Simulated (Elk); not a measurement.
# Hf (P6_3/mmc) in Elk: reference runs

Aim: a first look at Hf with PBEsol, on the cell as given and on a disturbed one.

Everything below comes from runs of Elk 11.2.3 (patched build). Logs are shortened: lines on timing, memory, paths and dates and some standing lists are left out, and cuts for length are marked.

**1. Starting point**

Symmetry: P6_3/mmc, No. 194, hexagonal system. The conventional cell has a = 3.197 Å, b = 3.197 Å, c = 5.058 Å, α = 90.00°, β = 90.00°, γ = 120.00°. Hf (site symmetry -6m2) has 12 Hf at 3.13 to 3.20 Å as nearest neighbours.

**2. Single point, PBEsol**

elk.in

```
tasks
  0
  33
  43
  53

xctype
  22

rgkmax
  10.0

gmaxvr
  20.0

lmaxapw
  10

lmaxo
  10

nrmtscf
  1.5

nxlo
  2

lorbcnd
  .true.

nempty
  8

epspot
  1e-06

epsengy
  1e-05

maxscl
  120

stype
  3

swidth
  0.001837466

tforce
  .true.

plot3d
  0 0 0
  1 0 0
  0 1 0
  0 0 1
  16 16 26

tshift
  .false.

sppath
  './'

avec
  6.04088750259 0.00000000000 0.00000000000
  -3.02044375130 5.23156203869 0.00000000000
  0.00000000000 0.00000000000 9.55785679313

atoms
  1
  'Hf.in'
  2
  0.6666666667 0.3333333333 0.7500000000   0.000 0.000 0.000
  0.3333333333 0.6666666667 0.2500000000   0.000 0.000 0.000

ngridk
  10 10 5
```

Hf.in

```
 'Hf'                                       : spsymb
 'hafnium'                                  : spname
  -72.0000                                  : spzn
   325367.3659                              : spmass
  0.235702E-06    2.7800    52.7922    700    : rminsp, rmt, rmaxsp, nrmt
  21                                        : nstsp
   1   0   1   2.00000  T                   : nsp, lsp, ksp, occsp, spcore
   2   0   1   2.00000  T
   2   1   1   2.00000  T
   2   1   2   4.00000  T
   3   0   1   2.00000  T
   3   1   1   2.00000  T
   3   1   2   4.00000  T
   3   2   2   4.00000  T
   3   2   3   6.00000  T
   4   0   1   2.00000  T
   4   1   1   2.00000  T
   4   1   2   4.00000  T
   4   2   2   4.00000  T
   4   2   3   6.00000  T
   4   3   3   6.00000  F
   4   3   4   8.00000  F
   5   0   1   2.00000  F
   5   1   1   2.00000  F
   5   1   2   4.00000  F
   5   2   2   2.00000  F
   6   0   1   2.00000  F
   1                                        : apword
    0.1500   0  F                           : apwe0, apwdm, apwve
   0                                        : nlx
   7                                        : nlorb
   0   2                                    : lorbl, lorbord
    0.1500   0  F                           : lorbe0, lorbdm, lorbve
    0.1500   1  F
   1   2                                    : lorbl, lorbord
    0.1500   0  F                           : lorbe0, lorbdm, lorbve
    0.1500   1  F
   2   2                                    : lorbl, lorbord
    0.1500   0  F                           : lorbe0, lorbdm, lorbve
    0.1500   1  F
   3   2                                    : lorbl, lorbord
    0.1500   0  F                           : lorbe0, lorbdm, lorbve
    0.1500   1  F
   3   2                                    : lorbl, lorbord
    0.1500   0  F                           : lorbe0, lorbdm, lorbve
   -0.5852   0  T
   0   2                                    : lorbl, lorbord
    0.1500   0  F                           : lorbe0, lorbdm, lorbve
   -2.4529   0  T
   1   2                                    : lorbl, lorbord
    0.1500   0  F                           : lorbe0, lorbdm, lorbve
   -1.2221   0  T
```

Potentials or basis: APW+lo converged.

Command:

```
$ OMP_NUM_THREADS=2 elk
```

INFO.OUT:

```text
┌─────────────────────────┐
│ Elk code version 11.2.3 │
└─────────────────────────┘

All units are atomic (Hartree, Bohr, etc.)

┌─────────────────────────────────────────────────┐
│ Ground-state run starting from atomic densities │
└─────────────────────────────────────────────────┘

Lattice vectors :
   6.040887503       0.000000000       0.000000000
  -3.020443751       5.231562039       0.000000000
   0.000000000       0.000000000       9.557856793

Reciprocal lattice vectors :
   1.040109637      0.6005075789      -0.000000000
   0.000000000       1.201015158       0.000000000
   0.000000000      -0.000000000      0.6573843324

Unit cell volume      :    302.0596028
Brillouin zone volume :   0.8211962511

Muffin-tin inner radius fraction :   0.1000000000E-01

Nuclei treated as point charges

Species : 1 (Hf)
 parameters loaded from : Hf.in
 name : hafnium
 nuclear charge    :   -72.00000000
 electronic charge :    72.00000000
 atomic mass :    325367.3659
 muffin-tin radius :    2.780000000
 number of radial points in muffin-tin :   1049
 inner part over the whole radius :   0.9872201675E-02
 number on inner part of muffin-tin    :    759
 approximate nuclear radius :   0.1000320365E-03
 number of mesh points to nuclear radius :    406
 atomic positions (lattice), magnetic fields (Cartesian) :
  1 :  -0.33333333  0.33333333 -0.25000000    0.00000000  0.00000000  0.00000000
  2 :   0.33333333 -0.33333333  0.25000000    0.00000000  0.00000000  0.00000000

Total number of atoms per unit cell :    2
Total muffin-tin volume :    179.9919130
 ratio of muffin-tin to unit cell volume :   0.5958821084

Spin treatment :
 spin-unpolarised

Number of Bravais lattice symmetries :   24
Number of crystal symmetries         :   24
Crystal has inversion symmetry
Real symmetric eigensolver will be used

k-point grid :     10    10     5
k-point offset :    0.000000000       0.000000000       0.000000000
k-point set is reduced with full crystal symmetry group
Total number of k-points :       42

Muffin-tin radius times maximum |G+k| :    10.00000000
 using average radius
Maximum |G+k| for APW functions       :    3.597122302
Maximum (1/2)|G+k|²                   :    6.469644428
Maximum |G| for potential and density :    20.00000000
Constant for pseudocharge density :   14
 order of it for each species :   21
 order of it for pair densities of each species (exact exchange by exxq0 0: 25) :   19
Radial integration step length :    1
[... 74 lines left out ...]
 valence                     :    52.00000000
 interstitial                :    3.343176996
 muffin-tins (core leakage)
  species : 1 (Hf)
   atom 1                    :    70.32841150     ( -0.6700440380E-06)
   atom 2                    :    70.32841150     ( -0.6700440380E-06)
 total in muffin-tins        :    140.6568230
 total calculated charge     :    143.9999924
 total charge                :    144.0000000
 error                       :   0.7568321365E-05

┌─────────────────┐
│ Loop number : 2 │
└─────────────────┘

Energies :
 Fermi                       :     0.20643850790576
 sum of occupied eigenvalues :     -18469.745660038
 electron kinetic            :      33755.098754979
 core electron kinetic       :      32684.426065610
 Coulomb                     :     -63332.339737082
 Coulomb potential           :     -51425.348328924
 nuclear-nuclear             :     -2811.0485955480
 electron-nuclear            :     -69672.805841210
 Madelung                    :     -37619.665572619
 xc potential                :     -799.49608609264
 exchange                    :     -600.47189398638
 correlation                 :     -9.7039181885506
 electron entropic           :    -0.43999906152049E-03
 total energy                :     -30187.417234276
[... 9 lines left out ...]
Charges :
 core                        :    92.00000000
 valence                     :    52.00000000
 interstitial                :    3.340973317
 muffin-tins (core leakage)
  species : 1 (Hf)
   atom 1                    :    70.32951334     ( -0.6706824323E-06)
   atom 2                    :    70.32951334     ( -0.6706824323E-06)
 total in muffin-tins        :    140.6590267
 total calculated charge     :    143.9999924
 total charge                :    144.0000000
 error                       :   0.7571311386E-05

RMS change in Kohn-Sham potential (target) :   0.1045884690     (  0.1000000000E-05)
Absolute change in total energy (target)   :   0.3348417802     (  0.1000000000E-04)

[... 14 loops left out; their totals and residuals stand in TOTENERGY.OUT and RMSDVS.OUT ...]

┌──────────────────┐
│ Loop number : 17 │
└──────────────────┘

Energies :
 Fermi                       :     0.35237097543909
 sum of occupied eigenvalues :     -18456.676398840
 electron kinetic            :      33764.690421342
 core electron kinetic       :      32685.666972648
 Coulomb                     :     -63340.635990506
 Coulomb potential           :     -51417.221185217
 nuclear-nuclear             :     -2811.0485955480
 electron-nuclear            :     -69697.297550463
 Madelung                    :     -37632.025397898
 xc potential                :     -804.14563496549
 exchange                    :     -600.91878895937
 correlation                 :     -9.7088196342660
 electron entropic           :    -0.40152316780645E-03
 total energy                :     -30186.573579281
[... 9 lines left out ...]
Charges :
 core                        :    92.00000000
 valence                     :    52.00000000
 interstitial                :    3.206457907
 muffin-tins (core leakage)
  species : 1 (Hf)
   atom 1                    :    70.39677105     ( -0.6941432602E-06)
   atom 2                    :    70.39677105     ( -0.6941432602E-06)
 total in muffin-tins        :    140.7935421
 total calculated charge     :    143.9999926
 total charge                :    144.0000000
 error                       :   0.7380346261E-05

RMS change in Kohn-Sham potential (target) :   0.7279675130E-08 (  0.1000000000E-05)
Absolute change in total energy (target)   :   0.3958903108E-05 (  0.1000000000E-04)

Convergence targets achieved

┌──────────────────┐
│ Loop number : 18 │
└──────────────────┘

Energies :
 Fermi                       :     0.35237097785566
 sum of occupied eigenvalues :     -18456.676398785
 electron kinetic            :      33764.690421533
 core electron kinetic       :      32685.666972770
 Coulomb                     :     -63340.635990637
 Coulomb potential           :     -51417.221185253
 nuclear-nuclear             :     -2811.0485955480
 electron-nuclear            :     -69697.297550744
 Madelung                    :     -37632.025398011
 xc potential                :     -804.14563506476
 exchange                    :     -600.91878896217
 correlation                 :     -9.7088196341104
 electron entropic           :    -0.40152316294811E-03
 total energy                :     -30186.573579224
[... 9 lines left out ...]
Charges :
 core                        :    92.00000000
 valence                     :    52.00000000
 interstitial                :    3.206457894
 muffin-tins (core leakage)
  species : 1 (Hf)
   atom 1                    :    70.39677105     ( -0.6941421233E-06)
   atom 2                    :    70.39677105     ( -0.6941421233E-06)
 total in muffin-tins        :    140.7935421
 total calculated charge     :    143.9999926
 total charge                :    144.0000000
 error                       :   0.7380348165E-05

┌──────────────────────────────┐
│ Self-consistent loop stopped │
└──────────────────────────────┘

Wrote STATE.OUT

Warning : forces can be off the total's slope at a low rgkmax or by a GGA

Forces :
 species :    1 (Hf)
  atom :    1
   Hellmann-Feynman          :     0.00000000   -0.00000000    0.00000000
   IBS                       :    -0.00000000    0.00000000   -0.00000000
   total force               :     0.00000000    0.00000000    0.00000000
   total magnitude           :     0.00000000
  atom :    2
   Hellmann-Feynman          :    -0.00000000    0.00000000   -0.00000000
   IBS                       :     0.00000000   -0.00000000    0.00000000
   total force               :    -0.00000000   -0.00000000    0.00000000
   total magnitude           :     0.00000000
```

stdout:

```text
┌─────────────────────────────────┐
│ Elk code version 11.2.3 started │
└─────────────────────────────────┘

Info(readinput): the functional depends on the density's gradient
 twice the muffin-tin radial points are taken where nrmtscf is not given

┌──────────────────┐
│ Current task : 0 │
└──────────────────┘

┌───────────────────┐
│ Current task : 33 │
└───────────────────┘

Info(rhoplot): 3D density plot written to RHO3D.OUT

┌───────────────────┐
│ Current task : 43 │
└───────────────────┘

Info(potplot):
 3D Coulomb potential plot written to VCL3D.OUT
 3D exchange-correlation potential plot written to VXC3D.OUT

┌───────────────────┐
│ Current task : 53 │
└───────────────────┘

Info(elfplot): 3D ELF plot written to ELF3D.OUT

┌──────────────────┐
│ Elk code stopped │
└──────────────────┘
```

EQATOMS.OUT:

```text
Species :    1 (Hf)
 atom    1 is equivalent to atom(s)
   1   2
 atom    2 is equivalent to atom(s)
   1   2
```

It took 1.9 min on 2 threads of Arm Neoverse V1, shared host; peak memory 0.25 GiB.

Results:

```yaml
Free_energy: -821418.5131 eV
Band_gap_on_the_k_mesh: none (metal or under the smearing width)
Density_of_states_at_the_Fermi_level: 1.26 states/eV per cell
```

Caveat: forces at this basis size can be off by some per cent. Spin-orbit coupling is left out, which matters for the levels of Hf.

**3. Single point, PBEsol (atoms moved at random, drawn with an rms of 0.05 Å)**

elk.in: that of step 2 with these lines changed.

```diff
@@ -2,5 +2,2 @@
   0
-  33
-  43
-  53
 
@@ -51,12 +48,2 @@
 
-plot3d
-  0 0 0
-  1 0 0
-  0 1 0
-  0 0 1
-  16 16 26
-
-tshift
-  .false.
-
 sppath
@@ -73,4 +60,4 @@
   2
-  0.6666666667 0.3333333333 0.7500000000   0.000 0.000 0.000
-  0.3333333333 0.6666666667 0.2500000000   0.000 0.000 0.000
+  0.6707990000 0.3463000000 0.7545060000   0.000 0.000 0.000
+  0.3256540000 0.6728700000 0.2466750000   0.000 0.000 0.000
```

Hf.in: that of step 2 with these lines changed.

```diff
@@ -4,3 +4,3 @@
    325367.3659                              : spmass
-  0.235702E-06    2.7800    52.7922    700    : rminsp, rmt, rmaxsp, nrmt
+  0.235702E-06    2.7300    52.7922    700    : rminsp, rmt, rmaxsp, nrmt
   21                                        : nstsp
```

Potentials or basis: APW+lo converged.

Command:

```
$ OMP_NUM_THREADS=2 elk
```

INFO.OUT:

```text
┌─────────────────────────┐
│ Elk code version 11.2.3 │
└─────────────────────────┘

All units are atomic (Hartree, Bohr, etc.)

┌─────────────────────────────────────────────────┐
│ Ground-state run starting from atomic densities │
└─────────────────────────────────────────────────┘

Lattice vectors :
   6.040887503       0.000000000       0.000000000
  -3.020443751       5.231562039       0.000000000
   0.000000000       0.000000000       9.557856793

Reciprocal lattice vectors :
   1.040109637      0.6005075789      -0.000000000
   0.000000000       1.201015158       0.000000000
   0.000000000      -0.000000000      0.6573843324

Unit cell volume      :    302.0596028
Brillouin zone volume :   0.8211962511

Muffin-tin inner radius fraction :   0.1000000000E-01

Nuclei treated as point charges

Species : 1 (Hf)
 parameters loaded from : Hf.in
 name : hafnium
 nuclear charge    :   -72.00000000
 electronic charge :    72.00000000
 atomic mass :    325367.3659
 muffin-tin radius :    2.730000000
 number of radial points in muffin-tin :   1049
 inner part over the whole radius :   0.9921906903E-02
 number on inner part of muffin-tin    :    759
 approximate nuclear radius :   0.1000320365E-03
 number of mesh points to nuclear radius :    407
 atomic positions (lattice), magnetic fields (Cartesian) :
  1 :   0.17257250  0.33671500  0.25391550    0.00000000  0.00000000  0.00000000
  2 :  -0.17257250 -0.33671500 -0.25391550    0.00000000  0.00000000  0.00000000

Total number of atoms per unit cell :    2
Total muffin-tin volume :    170.4537445
 ratio of muffin-tin to unit cell volume :   0.5643050010

Spin treatment :
 spin-unpolarised

Number of Bravais lattice symmetries :   24
Number of crystal symmetries         :    2
Crystal has inversion symmetry
Real symmetric eigensolver will be used

[... 111 lines left out ...]
 electron-nuclear            :     -69674.039734384
 Madelung                    :     -37620.236543212
 xc potential                :     -799.42907303947
 exchange                    :     -600.47380299363
 correlation                 :     -9.7039797399782
 electron entropic           :    -0.44996180152876E-03
 total energy                :     -30187.450043544
[... 9 lines left out ...]
Charges :
 core                        :    92.00000000
 valence                     :    52.00000000
 interstitial                :    3.616958723
 muffin-tins (core leakage)
  species : 1 (Hf)
   atom 1                    :    70.19152064     ( -0.4734208545E-06)
   atom 2                    :    70.19152064     ( -0.4734208545E-06)
 total in muffin-tins        :    140.3830413
 total calculated charge     :    143.9999996
 total charge                :    144.0000000
 error                       :   0.3792940788E-06

RMS change in Kohn-Sham potential (target) :   0.1047517039     (  0.1000000000E-05)
Absolute change in total energy (target)   :   0.3284716205     (  0.1000000000E-04)

[... 14 loops left out; their totals and residuals stand in TOTENERGY.OUT and RMSDVS.OUT ...]

┌──────────────────┐
│ Loop number : 17 │
└──────────────────┘

Energies :
 Fermi                       :     0.35914758628708
 sum of occupied eigenvalues :     -18455.700273868
 electron kinetic            :      33764.694863981
 core electron kinetic       :      32685.664389232
 Coulomb                     :     -63340.639712290
 Coulomb potential           :     -51416.248766602
 nuclear-nuclear             :     -2810.4859533702
 electron-nuclear            :     -69698.430718234
 Madelung                    :     -37632.515328989
 xc potential                :     -804.14637124669
 exchange                    :     -600.91927877088
 correlation                 :     -9.7088547944835
 electron entropic           :    -0.40790917177540E-03
 total energy                :     -30186.573389784
[... 9 lines left out ...]
Charges :
 core                        :    92.00000000
 valence                     :    52.00000000
 interstitial                :    3.475143836
 muffin-tins (core leakage)
  species : 1 (Hf)
   atom 1                    :    70.26242808     ( -0.5069400189E-06)
   atom 2                    :    70.26242808     ( -0.5069400189E-06)
 total in muffin-tins        :    140.5248562
 total calculated charge     :    143.9999990
 total charge                :    144.0000000
 error                       :   0.1008259432E-05

RMS change in Kohn-Sham potential (target) :   0.1102328086E-07 (  0.1000000000E-05)
Absolute change in total energy (target)   :   0.7515754987E-05 (  0.1000000000E-04)

Convergence targets achieved

┌──────────────────┐
│ Loop number : 18 │
└──────────────────┘

Energies :
 Fermi                       :     0.35914759039213
 sum of occupied eigenvalues :     -18455.700274412
 electron kinetic            :      33764.694863501
 core electron kinetic       :      32685.664388749
 Coulomb                     :     -63340.639712198
 Coulomb potential           :     -51416.248766049
 nuclear-nuclear             :     -2810.4859533702
 electron-nuclear            :     -69698.430718725
 Madelung                    :     -37632.515329174
 xc potential                :     -804.14637186359
 exchange                    :     -600.91927877972
 correlation                 :     -9.7088547944864
 electron entropic           :    -0.40790915468715E-03
 total energy                :     -30186.573390181
[... 9 lines left out ...]
Charges :
 core                        :    92.00000000
 valence                     :    52.00000000
 interstitial                :    3.475143791
 muffin-tins (core leakage)
  species : 1 (Hf)
   atom 1                    :    70.26242810     ( -0.5069386546E-06)
   atom 2                    :    70.26242810     ( -0.5069386546E-06)
 total in muffin-tins        :    140.5248562
 total calculated charge     :    143.9999990
 total charge                :    144.0000000
 error                       :   0.1008262046E-05

┌──────────────────────────────┐
│ Self-consistent loop stopped │
└──────────────────────────────┘

Wrote STATE.OUT

Warning : forces can be off the total's slope at a low rgkmax or by a GGA

Forces :
 species :    1 (Hf)
  atom :    1
   Hellmann-Feynman          :    -0.03696084   -0.09067867    0.17020207
   IBS                       :     0.03579332    0.08987385   -0.17264964
   total force               :    -0.00116752   -0.00080481   -0.00244758
   total magnitude           :     0.00282868
  atom :    2
   Hellmann-Feynman          :     0.03696084    0.09067867   -0.17020207
   IBS                       :    -0.03579332   -0.08987385    0.17264964
   total force               :     0.00116752    0.00080481    0.00244758
   total magnitude           :     0.00282868
```

stdout:

```text
┌─────────────────────────────────┐
│ Elk code version 11.2.3 started │
└─────────────────────────────────┘

Info(readinput): the functional depends on the density's gradient
 twice the muffin-tin radial points are taken where nrmtscf is not given

┌──────────────────┐
│ Current task : 0 │
└──────────────────┘

Info(findsymcrys): atomic basis shift (lattice) :
  0.5017735000      0.9904150000      0.4994095000
See GEOMETRY.OUT for new atomic positions

┌──────────────────┐
│ Elk code stopped │
└──────────────────┘
```

EQATOMS.OUT:

```text
Species :    1 (Hf)
 atom    1 is equivalent to atom(s)
   1   2
 atom    2 is equivalent to atom(s)
   1   2
```

Run time: 8.5 min. Hardware: 2 threads of Arm Neoverse V1, shared host; peak memory 0.33 GiB.

What came out:

- Free energy: -821418.5080 eV
- Largest force: 0.145 eV/Å
- Band gap on the k mesh: none (metal or under the smearing width)
- Density of states at the Fermi level: 1.28 states/eV per cell

Forces on the atoms (eV/Å):
```
Hf  -0.060 -0.041 -0.126
Hf   0.060  0.041  0.126
```

Caveat: forces at this basis size can be off by some per cent.
